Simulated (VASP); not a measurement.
Runs of VASP 6.6.1 on Bi2Te3. The cell holds a slab with vacuum, 5 atoms: a = 4.386 Å, b = 4.386 Å, c = 25.553 Å, α = 90.00°, β = 90.00°, γ = 120.00°. 

```tsv
task	level	potentials or basis	cell	cutoff (eV)	dipole correction	by perturbation theory	gap on the mesh (eV)	relaxed volume (Å³/atom)	largest force (eV/Å)
relaxation of cell and atoms	PBE+D3(BJ)	VASP PAW PBE potentials, release 64 (Te, Bi_d)	relaxed	600	-	-	1.06	83.83	0.01
band structure	PBE+D3(BJ)	VASP PAW PBE potentials, release 64 (Te, Bi_d)	P-3m1, 83.85 Å³/atom	520	yes	-	1.06	-	-
relaxation of cell and atoms	LDA	VASP PAW LDA potentials, release 64 (Te, Bi_d)	relaxed	600	-	-	0.96	82.19	0.01
relaxation of cell and atoms	PBEsol	VASP PAW PBE potentials, release 64 (Te, Bi_d)	relaxed	600	-	-	0.96	(a)	0.01
```

Alike in all rows: no spin polarisation; k mesh 9 × 9 × 1; smearing gaussian 0.03 eV.

Fill in the values left out.

(a) 83.63.

Caveats: spin-orbit coupling is left out, which as a rule narrows the gap of such compounds by several tenths of an eV; without dispersion, layers of such crystals drift apart on relaxing, which shifts levels and gaps (some runs); volumes and pressures include the vacuum (some runs); the PAW data sets were made with another functional, which shifts forces and pressure a little (some runs).

A k mesh can miss the band edges, and the runs leave out spin-orbit coupling on Bi, Te.

Wall-clock times with 5 atoms in the input: PBE+D3(BJ) band structure, 4.2 min on 2 MPI ranks; PBE+D3(BJ) cell relaxation, 7.3 min on 2 MPI ranks; LDA cell relaxation, 9.4 min on 2 MPI ranks; PBEsol cell relaxation, 22 min on one MPI rank. They ran on various AMD EPYC and Intel Xeon processors. Launch command of the longest: `mpirun -np 1 vasp_std > vasp.out`. Each time covers all that its run computed. The hosts were shared with other jobs.
